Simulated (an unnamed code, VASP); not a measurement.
**MnSe in two plane-wave programs**

One calculation is typed for both programs; each brings its own data sets. How far apart do they land? The cell is taken from a series of runs on this material, whose earlier steps may have relaxed, scaled, displaced or heated it; both programs get it as it stands.

Main program and level: unnamed code; plane waves, with VASP 6.6.1 beside it; PBEsol, DFT+U.

**1. Set-up**

The structure is cubic, space group F-43m (No. 216). Conventional cell: a = 5.938 Å, b = 5.938 Å, c = 5.938 Å, α = 90.00°, β = 90.00°, γ = 90.00°. Nearest to Mn lie 4 Se at 2.57 Å. Nearest to Se lie 4 Mn at 2.57 Å. Farther neighbours and most contacts between anions are not listed.

Structure file:

```cif
data_structure
_symmetry_space_group_name_H-M 'F-43m'
_symmetry_Int_Tables_number 216
_cell_length_a 5.9377
_cell_length_b 5.9377
_cell_length_c 5.9377
_cell_angle_alpha 90.000
_cell_angle_beta 90.000
_cell_angle_gamma 90.000
_cell_volume 209.34
loop_
_atom_site_label
_atom_site_type_symbol
_atom_site_symmetry_multiplicity
_atom_site_Wyckoff_symbol
_atom_site_fract_x
_atom_site_fract_y
_atom_site_fract_z
_atom_site_occupancy
Mn1 Mn 4 a 0.00000 0.00000 0.00000 1
Se1 Se 4 d 0.25000 0.25000 0.75000 1
```

**2. VASP: single point, PBEsol, DFT+U**

A single point takes one fixed geometry, so differences don't come from the geometry; what else differs is listed under the comparison.

Lines of VASP's logs that name or quote its potential files are left out.

INCAR

```
SYSTEM = MnSe
  PREC = Accurate
  ENCUT = 520
  EDIFF = 1E-6
  ISMEAR = 0
  SIGMA = 0.1
  LREAL = .False.
  LASPH = .True.
  NELM = 150
  ALGO = Normal
  ISIF = 2
  LWAVE = .False.
  LCHARG = .False.
  ISPIN = 2
  MAGMOM = 4 0
  LORBIT = 11
  LMAXMIX = 4
  LDAU = .True.
  LDAUTYPE = 2
  LDAUL = 2 -1
  LDAUU = 3.9 0
  LDAUJ = 0 0
  LDAUPRINT = 1
  GGA = PS
  NBANDS = 20
```

POSCAR

```
MnSe
1.0
    0.0000000000      2.9688669015      2.9688669015
    2.9688669015      0.0000000000      2.9688669015
    2.9688669015      2.9688669015      0.0000000000
Mn Se
1 1
Direct
    0.0000000000      0.0000000000      0.0000000000
    0.2500000000      0.2500000000      0.2500000000
```

KPOINTS

```
Automatic mesh
0
Gamma
  10 10 10
  0 0 0
```

PAW data sets: Mn_pv and Se (PBE family, release 64).

Launch:

```bash
> mpirun -np 1 vasp_std > vasp.out
```

Numbers of over 12 decimals in the logs are rounded to 6 here.

Log:

```text
[banner, memory and clock lines left out]
POSCAR found type information on POSCAR MnSe
 POSCAR found :  2 types and       2 ions
|                                                                             |
|                                                                             |
|     You enforced a specific xc type in the INCAR file but a different       |
|     [... a line on the potential file left out ...]
|     I HOPE YOU KNOW WHAT YOU ARE DOING!                                     |
|                                                                             |

 LDA part: xc-table for (Slater+PW92), standard interpolation
 POSCAR, INCAR and KPOINTS ok, starting setup
 FFT: planning ... GRIDC
 FFT: planning ... GRID_SOFT
 FFT: planning ... GRID
 WAVECAR not read
 entering main loop
N       E                     dE             d eps       ncg     rms          rms(c)
DAV:   1     0.145103002400E+03    0.14510E+03   -0.10020E+04  3912   0.891E+02
DAV:   2    -0.430397093304E+01   -0.14941E+03   -0.14066E+03  3960   0.258E+02
DAV:   3    -0.119650926557E+02   -0.76611E+01   -0.75820E+01  4420   0.644E+01
DAV:   4    -0.120573092279E+02   -0.92217E-01   -0.92179E-01  4216   0.714E+00
DAV:   5    -0.120586433839E+02   -0.13342E-02   -0.13341E-02  4232   0.895E-01    0.949E+00
DAV:   6    -0.123599867928E+02   -0.30134E+00   -0.67135E+00  4140   0.278E+01    0.100E+01
DAV:   7    -0.126928067134E+02   -0.33282E+00   -0.64033E-01  4132   0.714E+00    0.569E+00
DAV:   8    -0.127485529373E+02   -0.55746E-01   -0.65287E-02  4168   0.224E+00    0.285E+00
DAV:   9    -0.127507794890E+02   -0.22266E-02   -0.15309E-02  4136   0.113E+00    0.336E-01
DAV:  10    -0.127505522080E+02    0.22728E-03   -0.32707E-03  4172   0.625E-01    0.192E-01
DAV:  11    -0.127507551446E+02   -0.20294E-03   -0.32399E-04  4124   0.166E-01    0.658E-02
DAV:  12    -0.127508126599E+02   -0.57515E-04   -0.10067E-04  4200   0.106E-01    0.470E-02
DAV:  13    -0.127508468901E+02   -0.34230E-04   -0.12464E-05  4076   0.362E-02    0.171E-02
DAV:  14    -0.127508475047E+02   -0.61467E-06   -0.76032E-06  4052   0.159E-02
   1 F= -.12750848E+02 E0= -.12750848E+02  d E =-.319935E-09  mag=     5.0001
```

Parts of OUTCAR (step 2):

```text
 ion  position               nearest neighbor table
   1  0.000  0.000  0.000-   2 2.57   2 2.57   2 2.57   2 2.57
   2  0.250  0.250  0.250-   1 2.57   1 2.57   1 2.57   1 2.57

The overall configuration has the point symmetry T_d .

----------------------------------------------------------------------------------------

  volume of cell :      52.3362

  direct lattice vectors                    reciprocal lattice vectors
     0.000000000  2.968866902  2.968866902    -0.168414421  0.168414421  0.168414421
     2.968866902  0.000000000  2.968866902     0.168414421 -0.168414421  0.168414421
     2.968866902  2.968866902  0.000000000     0.168414421  0.168414421 -0.168414421

 Following reciprocal coordinates:
            Coordinates               Weight
  0.000000  0.000000  0.000000      1.000000
  0.100000  0.000000  0.000000      8.000000
  0.200000  0.000000  0.000000      8.000000
  0.300000  0.000000  0.000000      8.000000
  0.400000  0.000000  0.000000      8.000000
  0.500000  0.000000  0.000000      4.000000
  0.100000  0.100000  0.000000      6.000000
  0.200000  0.100000  0.000000     24.000000
  0.300000  0.100000  0.000000     24.000000
  0.400000  0.100000  0.000000     24.000000
  0.500000  0.100000  0.000000     24.000000
 -0.400000  0.100000  0.000000     24.000000
 -0.300000  0.100000  0.000000     24.000000
 -0.200000  0.100000  0.000000     24.000000
 -0.100000  0.100000  0.000000     12.000000
  0.200000  0.200000  0.000000      6.000000
  0.300000  0.200000  0.000000     24.000000
[...]
9       5.4668      0.00000
     10       5.5560      0.00000
     11       6.7438      0.00000
     12       6.9965      0.00000
     13       7.2641      0.00000
     14       9.3721      0.00000
     15       9.8294      0.00000
     16      10.0145      0.00000
     17      13.3048      0.00000
     18      13.7246      0.00000
     19      15.1039      0.00000
     20      15.7000      0.00000

 k-point    16 :       0.2000    0.2000    0.0000
  band No.  band energies     occupation
      1     -42.9032      1.00000
      2     -42.9028      1.00000
      3     -42.9028      1.00000
      4      -9.8927      1.00000
      5      -0.1760      1.00000
      6       0.7081      1.00000
      7       0.7081      1.00000
      8       5.0649      0.00000
      9       5.6937      0.00000
     10       6.1488      0.00000
     11       6.6365      0.00000
     12       6.6365      0.00000
     13       6.9355      0.00000
     14       8.7390      0.00000
     15      10.7951      0.00000
     16      10.7951      0.00000
     17      11.8026      0.00000
     18      14.9251      0.00000
     19      16.6765      0.00000
     20      16.7188      0.00000

 k-point    17 :       0.3000    0.2000    0.0000
  band No.  band energies     occupation
      1     -42.9037      1.00000
      2     -42.9029      1.00000
      3     -42.9029      1.00000
      4      -9.7694      1.00000
      5      -0.5790      1.00000
      6       0.6176      1.00000
      7       0.6585      1.00000
      8       4.9210      0.00000
      9       5.7411      0.00000
     10       6.0454      0.00000
     11       6.4203      0.00000
     12       6.4974      0.00000
     13       7.1638      0.00000
     14       8.8812      0.00000
     15      10.6576      0.00000
     16      11.2457      0.00000
     17      12.2603      0.00000
     18      14.9475      0.00000
     19      16.1065      0.00000
     20      17.8916      0.00000

 k-point    18 :       0.4000    0.2000    0.0000
  band No.  band energies     occupation
      1     -42.9042      1.00000
      2     -42.9031      1.00000
      3     -42.9030      1.00000
      4      -9.6320      1.00000
      5      -0.9543      1.00000
      6       0.4329      1.00000
      7       0.6443      1.00000
      8       4.9005      0.00000
      9       5.5130      0.00000
     10       5.7607      0.00000
     11       6.2533      0.00000
     12       6.4802      0.00000
     13       7.7107      0.00000
     14       9.2720      0.00000
     15      10.3881      0.00000
     16      11.3682      0.00000
     17      13.2160      0.00000
     18      15.4700      0.00000
     19      15.8409      0.00000
     20      17.7846      0.00000

 [... further k-points ...]

------------------------ aborting loop because EDIFF is reached ----------------------------------------

  FORCE on cell =-STRESS in cart. coord.  units (eV):
  Direction    XX          YY          ZZ          XY          YZ          ZX
  --------------------------------------------------------------------------------------
  augment    93.75290    93.75290    93.75290    -0.00003    -0.00003    -0.00003
  -------------------------------------------------------------------------------------
  Total        0.0477332      0.0477332      0.0477332     -0.0000000     -0.0000000     -0.0000000
  in kB        1.4612648      1.4612648      1.4612648     -0.0000000     -0.0000000     -0.0000000
  external PRESSURE =       1.4612648 kB  Pullay stress =       0.0000000 kB

 VOLUME and BASIS-vectors are now :
 -----------------------------------------------------------------------------
  energy-cutoff  :      520.00
  volume of cell :       52.34
      direct lattice vectors                 reciprocal lattice vectors
     0.000000000  2.968866902  2.968866902    -0.168414421  0.168414421  0.168414421
     2.968866902  0.000000000  2.968866902     0.168414421 -0.168414421  0.168414421
     2.968866902  2.968866902  0.000000000     0.168414421  0.168414421 -0.168414421

 POSITION                                       TOTAL-FORCE (eV/Angst)
 -----------------------------------------------------------------------------------
      0.00000      0.00000      0.00000        -0.000000     -0.000000     -0.000000
      1.48443      1.48443      1.48443         0.000000      0.000000      0.000000
 -----------------------------------------------------------------------------------
    total drift:                               -0.000000     -0.000000     -0.000000

  FREE ENERGIE OF THE ION-ELECTRON SYSTEM (eV)
  ---------------------------------------------------
  free  energy   TOTEN  =       -12.7508475047 eV

  energy  without entropy=      -12.7508475044  energy(sigma->0) =      -12.75084750

 total charge
# of ion       s       p       d       tot
------------------------------------------
    1        0.266   6.195   4.854  11.316
    2        1.433   2.462   0.020   3.915
--------------------------------------------------
tot          1.699   8.657   4.875  15.231

 magnetization (x)
# of ion       s       p       d       tot
------------------------------------------
    1        0.052   0.056   4.480   4.588
    2        0.006  -0.004   0.013   0.016
--------------------------------------------------
tot          0.058   0.053   4.493   4.603

[... 6 further parts left out ...]
```

The run ends at a pressure of 0.15 GPa.

**3. The unnamed code: single point, PBEsol, DFT+U**

The unnamed code runs on its default PAW (the set named soft_2) files.

The same cell, functional, mesh and smearing now go to the unnamed code, which takes its cutoff from its data sets.

input.yaml

```yaml
crystal:
  lattice:
    - [0.0, 2.9688669015, 2.9688669015]
    - [2.9688669015, 0.0, 2.9688669015]
    - [2.9688669015, 2.9688669015, 0.0]
  atoms:
    - { symbol: Mn, position: [0.0, 0.0, 0.0], spin: 4.0 }
    - { symbol: Se, position: [0.25, 0.25, 0.25] }
kpoints:
  mp_grid: { grid: [12, 12, 12] }
hamiltonian:
  xc: pbesol
  hubbard: { sites: [{ species: Mn, l: d, u_eff: 3.9 }] }
scf:
  occupations: { method: gaussian, width: 0.1 }
  initial_density: { chi_scale: 0.3 }
output:
  forces: true
  eigenvalues: true
  stress: true
magnetization:
  spin_polarized: true
```

Launch:

```bash
> dft run input.yaml --threads 4 --pin off --max-ram 8192MiB --backend cpu --events-out ev --progress --plain --runs-dir out
```

Log:

```text
Mn: projections on atomic orbitals take those of the free atom [Ne] 3s2 3p6 3d5 4s2, of charge +0.00 (hamiltonian.pseudopotentials.projection_atoms); the dataset's partial waves leave at most 9.0e-7 of an orbital's norm unspanned inside its sphere
Se: projections on atomic orbitals take those of the free atom [Ar] 3d10 4s2 4p4, of charge +0.00 (hamiltonian.pseudopotentials.projection_atoms); the dataset's partial waves leave at most 2.3e-6 of an orbital's norm unspanned inside its sphere
Engine: dft, x86_64-unknown-linux-gnu
Pseudopotentials: kind: paw
Pseudopotential: Mn, paw, valence charge 15, recommended cutoff 420 eV (normal), Mn.paw
Pseudopotential: Se, paw, valence charge 16, recommended cutoff 420 eV (normal), Se.paw
Functional definition: PBEsol
  exchange = pbesol_x
  correlation = pbesol_c
Crystal: 2 atoms, lattice volume = 52.336 Å³
Basis set: ecut = 420 eV, 965 PW (Γ), exchange–correlation on 60×60×60 points (8 copies of the dense FFT grid, shifted against one another)
Bands: 22, of which v1, the nominal top of the filled ones, is band 16 counted from 1 (15 counted from 0)
Symmetry: 24 space group operations
Space group: F-43m (ITA 216), of the structure as read, at distance tolerance 3.7e-5 Å
Magnetic group: BNS 216.74 (UNI 1576), of the structure as read, at distance tolerance 3.7e-5 Å
k-points: 72 of 1728 (time reversal used)
Non-local potential: Mn, projectors of the file, l = 0: 3, l = 1: 2, l = 2: 3, l = 3: 1
Non-local potential: Se, projectors of the file, l = 0: 2, l = 1: 2, l = 2: 3, l = 3: 1
PAW form: soft (Blöchl's): semilocal exchange-correlation on the pseudo side does not see the compensation charge
PAW frozen core: Mn, regenerated for the run's functional, and the local potential with it (the file was generated under x = pbe(κ = 0.804, μ = 0.219515), c = pbe(β = 0.066725))
PAW frozen core: Se, regenerated for the run's functional, and the local potential with it (the file was generated under x = pbe(κ = 0.804, μ = 0.219515), c = pbe(β = 0.066725))
PAW one-centre angular grid: Mn, 590 points (default); XC on 64 Gauss nodes
PAW one-centre angular grid: Se, 590 points (default); XC on 64 Gauss nodes
Initial density: superposition of atomic densities (chi_scale 0.3, normalization cell, long waves kept (reshape's long-wave potential 0.00 eV rms))
Starting moments: Σ|m| = 4 μB on 1 of 2 sites
Initial wavefunctions: pseudopotential atomic-orbital guess
Functional: x = pbesol(κ = 0.804, μ = 0.123457), c = pbesol(β = 0.046)
SCF iter   1: F=—  HF=-9330.998328 eV  |F-HF|=—  |Δ(HF+E_count)|=         —  Δρ=5.38e-1 (↑1.73e-1 ↓5.38e-1)  dr2=2.93e2  dr2_m=1.78e1  M=0.466 μB ∫|m|=0.469 μB  β_m=0.30  ethr=3.10e-3  ⟨swp⟩=5.2  Hψ=13526  notcnv=0
preconditioner: auto → Kerker (q_TF=auto, 2.500 Å⁻¹)  [metal: Δε(μ)=0.009 eV  Ē_g=13.206 eV  σ=0.100 eV  W_gap=0.05  n_scr=14 (ndim 8)  ℏωp=18.5 eV  f_vac=0.068  D(μ)=1.81/eV (n_scr^D=14)]
spin=Collinear: Kerker preconditioning applied to the charge; magnetization (m = ρ↑ − ρ↓) channel mixes plain (no charge-response kernel on spin).
SCF iter   2: F=—  HF=-9293.576406 eV  |F-HF|=—  |Δ(HF+E_count)|=    3.74e1  Δρ=1.20e-1 (↑6.89e-2 ↓1.20e-1)  dr2=6.45e0  dr2_m=1.82e0  M=4.603 μB ∫|m|=4.604 μB  β_m=1.00  ethr=3.10e-3  ⟨swp⟩=4.1  Hψ=10575  notcnv=0  defer=291
SCF iter   3: F=—  HF=-9291.917413 eV  |F-HF|=—  |Δ(HF+E_count)|=    1.66e0  Δρ=5.51e-2 (↑3.93e-2 ↓5.51e-2)  dr2=2.51e0  dr2_m=1.92e-1  M=4.920 μB ∫|m|=4.923 μB  β_m=1.00  ethr=3.10e-3  ⟨swp⟩=3.6  Hψ=7937  notcnv=0  defer=241
SCF iter   4: F=—  HF=-9291.928190 eV  |F-HF|=—  |Δ(HF+E_count)|=   1.08e-2  Δρ=3.41e-2 (↑3.41e-2 ↓1.00e-2)  dr2=7.45e-1  dr2_m=1.35e-1  M=4.998 μB ∫|m|=5.003 μB  β_m=0.30  ethr=3.10e-3  ⟨swp⟩=3.8  Hψ=8552  notcnv=0  defer=247
Mixer restart at iter 4: flushing history
spin-set hold released at iteration 4 (site moments contracting): the magnetisation degrees of freedom join the quasi-Newton model from the next iteration; the mixer history was flushed
SCF iter   5: F=—  HF=-9292.128018 eV  |F-HF|=—  |Δ(HF+E_count)|=   2.00e-1  Δρ=1.59e-2 (↑1.59e-2 ↓1.37e-2)  dr2=1.11e-1  dr2_m=7.65e-2  M=5.000 μB ∫|m|=5.002 μB  β_m=0.52  ethr=2.40e-3  ⟨swp⟩=2.4  Hψ=5420  notcnv=0  defer=229
SCF iter   6: F=—  HF=-9292.579695 eV  |F-HF|=—  |Δ(HF+E_count)|=   4.52e-1  Δρ=7.67e-3 (↑7.67e-3 ↓7.04e-3)  dr2=1.79e-2  dr2_m=2.06e-2  M=5.000 μB ∫|m|=5.000 μB  β_m=0.61  ethr=3.59e-4  ⟨swp⟩=3.0  Hψ=6431  notcnv=0  defer=229
SCF iter   7: F=—  HF=-9292.616201 eV  |F-HF|=—  |Δ(HF+E_count)|=   3.65e-2  Δρ=1.42e-3 (↑1.42e-3 ↓1.06e-3)  dr2=2.01e-3  dr2_m=3.82e-4  M=5.000 μB ∫|m|=5.000 μB  β_m=0.74  ethr=5.76e-5  ⟨swp⟩=2.5  Hψ=5576  notcnv=0  defer=229
SCF iter   8: F=—  HF=-9292.618459 eV  |F-HF|=—  |Δ(HF+E_count)|=   2.26e-3  Δρ=5.03e-4 (↑5.03e-4 ↓4.41e-4)  dr2=6.88e-4  dr2_m=1.21e-5  M=5.000 μB ∫|m|=5.000 μB  β_m=0.82  ethr=6.49e-6  ⟨swp⟩=2.9  Hψ=5452  notcnv=0  defer=229
SCF iter   9: F=—  HF=-9292.618826 eV  |F-HF|=—  |Δ(HF+E_count)|=   3.67e-4  Δρ=2.57e-4 (↑2.57e-4 ↓2.35e-4)  dr2=2.72e-4  dr2_m=5.24e-7  M=5.000 μB ∫|m|=5.000 μB  β_m=0.89  ethr=2.22e-6  ⟨swp⟩=2.0  Hψ=4425  notcnv=0  defer=229
SCF iter  10: F=—  HF=-9292.618996 eV  |F-HF|=—  |Δ(HF+E_count)|=   1.70e-4  Δρ=1.50e-4 (↑1.50e-4 ↓1.15e-4)  dr2=1.83e-5  dr2_m=5.32e-6  M=5.000 μB ∫|m|=5.000 μB  β_m=0.94  ethr=8.76e-7  ⟨swp⟩=2.0  Hψ=3875  notcnv=0  defer=229
SCF iter  11: F=—  HF=-9292.619007 eV  |F-HF|=—  |Δ(HF+E_count)|=   1.10e-5  Δρ=4.18e-5 (↑2.46e-5 ↓4.18e-5)  dr2=1.55e-6  dr2_m=7.58e-8  M=5.000 μB ∫|m|=5.000 μB  β_m=0.97  ethr=5.91e-8  ⟨swp⟩=2.0  Hψ=4104  notcnv=0  defer=229
SCF iter  12: F=-9292.619008 eV  HF=-9292.619008 eV  |F-HF|=4.10e-8  |Δ(HF+E_count)|=   3.11e-7  Δρ=8.52e-6 (↑8.52e-6 ↓7.87e-6)  dr2=4.39e-8  dr2_m=2.35e-8  M=5.000 μB ∫|m|=5.000 μB  ethr=3.23e-10  ⟨swp⟩=6.2  Hψ=17166  notcnv=0
SCF 1 converged in 12 iterations: F = -9292.619008 eV  dr2 = 4.39e-8
  greatest PAW one-centre occupation: 1.003 electrons in one spin orbital (limit 2), on the Mn atom at site 0 (counted from 0), in its partial waves of l = 1
SCF converged after 12 iterations
Magnetization: 5.0000 μB (18.0000 up, 13.0000 down)
Absolute magnetization: 5.0000 μB (∫|ρ↑−ρ↓|, with the PAW one-centre terms)
Spin contamination: 0.0173 ħ² per cell (⟨S²⟩ above its minimum at these occupations)
Per-site moments (μB) at R_I (Å): [(4.463481, 1.060585), (0.014797, 1.060585)]
Free energy (F): -9292.619008 eV
Harris-Foulkes:  -9292.619008 eV  (|F-HF|=4.10e-8)
Internal energy: -9292.619008 eV  (E = F + TS)
E sigma→0 (E₀):  -9292.619008 eV
Fermi energy:    7.455530 eV
--- Per-component energies (eV) ---
  E_band       = -768.866289
  E_kinetic    = 415.017593
  E_local      = -5235.834560  (includes V_loc(G=0)·N_el)
  E_nonlocal   = -339.565117
  E_hartree    = 2363.147211
  E_xc         = -212.507826
  E_vxc        = -238.265781  (∫ρ·V_xc dr)
  E_hubbard    = 0.492382  (on-site DFT+U / exact-exchange correction)
  E_vhub       = -9.203451  (the Hubbard potential's part of the band-sum identity)
  E_paw        = -3143.730694  (= ΣΔE_a)
  E_vpaw       = -87.304337  (= ΣTr[D̂ρ^β])
  E_aug_tail   = -0.000675  (compensation charges beyond the density's cutoff)
  E_ewald      = -3140.815422
  E_core_change = 1.178101  (= ΣΔE_core)
  E_smearing   = -0.000000  (= −TS)
  E_closure    = -0.000000  (closes the sum)
  Σ components = -9292.619008   (vs F -9292.619008, Δ=0.00e0)
--- Forces (eV/Å), atoms counted from 1 ---
  atom   1  Mn     0.00000000    -0.00000000     0.00000000
  atom   2  Se    -0.00000000     0.00000000     0.00000000
  max |Σ_I F_I| component: 1.20e-16 eV/Å
--- Stress (GPa, compression-positive) ---
        0.016820       0.000000       0.000000
        0.000000       0.016820       0.000000
       -0.000000       0.000000       0.016820
  P = ⅓ Tr σ = 0.0168 GPa (0.168 kbar)
--- Band table (eV; the first three rows and the last of 144) ---
  k-point 0 ↑: bands = [... 12 lower, 1.1234, 1.8166, 1.8166, 7.1281, 7.1281, 7.1281, 7.7660, 12.6588, ... 2 higher]
  k-point 1 ↑: bands = [... 12 lower, 1.1379, 1.8143, 1.8143, 6.4491, 7.0568, 7.0568, 8.3568, 12.5892, ... 2 higher]
  k-point 2 ↑: bands = [... 12 lower, 1.1755, 1.8116, 1.8116, 5.4892, 6.8711, 6.8711, 9.0199, 12.5646, ... 2 higher]
  k-point 71 ↓: bands = [... 12 lower, 4.4345, 8.8179, 9.4748, 9.9870, 10.0562, 10.5080, 13.1622, 14.0469, ... 2 higher]
Occupation matrices written to <dir>
```

Run time: 3.1 s. Hardware: 4 threads of Intel Xeon 6975P-C (Granite Rapids), shared host; peak memory 0.64 GiB.

The run ends at a pressure of 0.02 GPa.

**4. Comparison**

Known differences besides the potentials themselves: U acts on the PAW sphere in VASP and on atomic orbitals in the unnamed code, so only states and trends compare; the data sets hold 31 valence electrons in the unnamed code (on its default PAW (the set named soft_2) files) and 19 in VASP; the cutoff is 420 eV in the unnamed code and 520 eV in VASP; the unnamed code makes its cores anew for this functional, VASP keeps those of its PBE data sets; site moments are counted in spheres of each program's own size. Total energies have different zeros and are not compared.

Both answers:

```tsv
quantity	unnamed code	VASP	difference
pressure (GPa)	0.02	0.15	-0.13
gap on the k mesh (eV)	0.638	0.711	-0.073
total moment (μB)	5.00	5.00	0.00
moment on Mn1 (μB)	4.46	4.59	-0.12
```

A gap on the mesh is an upper bound, since the band edges may lie between its points.

**5. What came out**

```json
{
 "difference in gap on the k mesh (single point, PBEsol, DFT+U)": "-0.073 eV"
}
```

The difference in gap on the k mesh is -0.073 eV (single point, PBEsol, DFT+U). The data sets hold unlike numbers of valence electrons (31 in the unnamed code and 19 in VASP), so part of the differences may come from the potentials. How closely two codes agree says nothing of how well the functional describes the real material.

[Lines on the potential files, build, host, timing and source positions are cut from VASP's logs without a mark.]

[Logs are printed without paths, hosts, clocks, repeated set-up lines and the standing remarks that a program may print on its own settings, such as how far it seeks lower states.]

[Hosts, paths, dates, database ids (printed as entryN), source tags and the programs' standing remarks are cut or masked in the printed files.]

[VASP runs that did not converge can be left out without a line of their own.]
